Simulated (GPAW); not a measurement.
Runs of GPAW 26.7.0 on CoO. Symmetry: Fm-3m, No. 225, cubic system. Conventional cell: a = 4.263 Å, b = 4.263 Å, c = 4.263 Å, α = 90.00°, β = 90.00°, γ = 90.00°. Around Co (site symmetry m-3m) lie 6 O at 2.13 Å. O (site symmetry m-3m) has 6 Co at 2.13 Å as nearest neighbours. 

```tsv
task	level	potentials or basis	U	cell	smearing	optimizer	fmax	max steps	convergence	band path	gap on the mesh (eV)	pressure (GPa)	moment (μB)	relaxed volume (Å³/atom)
relaxation of cell and atoms	RPBE+D3(BJ)	the program's PAW data sets (release 1.2.1) made for this functional, pw	-	relaxed	fermi-dirac 0.05 eV	LBFGS	0.02 eV/Å	60	density=1e-05 forces=0.0001	-	none	0.2	2.91	(c)
band structure	r2SCAN	GPAW PAW data sets (gpaw-data 1.2.1), pw	-	as given	fermi-dirac 0.05 eV	-	-	-	-	GXWKGLUWLK,UX	-	-6.4	3.00	-
single point	PBE	GPAW PAW data sets (gpaw-data 1.2.1), pw	-	as given	gaussian 0.026 eV	-	-	-	-	-	none	-1.1	2.98	-
band structure	PBEsol+U	PAW data sets generated in the run's folder for this functional, pw	Co d U = 1 eV	as given	fermi-dirac 0.05 eV	-	-	-	-	GXWKGLUWLK,UX	-	-9.1	3.00	-
band structure	revPBE	the program's PAW data sets (release 1.2.1) made for this functional, pw	-	as given	fermi-dirac 0.05 eV	-	-	-	-	GXWKGLUWLK,UX	-	(a)	2.95	-
relaxation of cell and atoms	BLYP+D4	PAW data sets generated in the run's folder for this functional, pw	-	relaxed	fermi-dirac 0.05 eV	FIRE	0.02 eV/Å	40	density=1e-05 forces=0.0001	-	none	-0.3	2.80	(b)
band structure	PBEsol+U	PAW data sets generated in the run's folder for this functional, pw	Co d U = 4 eV	as given	fermi-dirac 0.05 eV	-	-	-	-	GXWKGLUWLK,UX	-	-7.4	3.00	-
single point	PBE	GPAW PAW data sets (gpaw-data 1.2.1), pw	-	as given	gaussian 0.02 eV	-	-	-	-	-	none	-1.1	2.99	-
relaxation of cell and atoms	LDA	the program's PAW data sets (release 1.2.1) made for this functional, pw	-	relaxed	fermi-dirac 0.05 eV	BFGS	0.02 eV/Å	40	density=1e-05 forces=0.0001	-	none	0.2	2.21	8.53
single point	PBE	GPAW PAW data sets (gpaw-data 1.2.1), pw	-	as given	gaussian 0.025 eV	-	-	-	-	-	none	-1.1	2.98	-
band structure	PBEsol+U	PAW data sets generated in the run's folder for this functional, pw	Co d U = 8 eV	as given	fermi-dirac 0.05 eV	-	-	-	-	GXWKGLUWLK,UX	-	-4.8	3.00	-
single point	PBE	GPAW PAW data sets (gpaw-data 1.2.1), pw	-	as given	gaussian 0.022 eV	-	-	-	-	-	none	-1.1	2.99	-
```

Alike in all rows: spin collinear, ferromagnetic start; k mesh 11 × 11 × 11; cutoff (eV) 800.

Q: Estimate the missing entries.

A: (a) 3.1; (b) 9.63; (c) 9.48.

Caveats: a cell with one magnetic atom can't hold antiferromagnetic order, which such compounds often take; semilocal functionals often make such compounds metallic where correlation or magnetic order opens a gap, which also shifts bond lengths (some runs); each step starts from the last one's moments, so a moment once lost doesn't come back (some runs); the real-space grid changes only in steps as the cell moves (some runs); pairwise dispersion overbinds metals, which lowers pressure and volume (some runs); the PAW data sets were made with another functional, which shifts forces and pressure a little (some runs); the volume moved by -12 % from the deposited cell, more than functionals usually miss (some runs).

A k mesh can miss the band edges.

A gap of «none» marks a metal or a gap under the smearing width.

Not every run made on this cell is shown here.

Wall time of the runs with 2 atoms in the input: PBE single point (4 runs), 18 to 34 s each; PBEsol+U band structure (3 runs), 34 to 36 s each; revPBE band structure, 69 s; LDA cell relaxation, 81 s; r2SCAN band structure, 2.2 min; BLYP+D4 cell relaxation, 2.6 min; RPBE+D3(BJ) cell relaxation, 3.6 min. They ran on one thread of various AMD EPYC, Arm Neoverse and Intel Xeon processors. Each time covers all that its run computed. The hosts were shared with other jobs, which can slow a run.
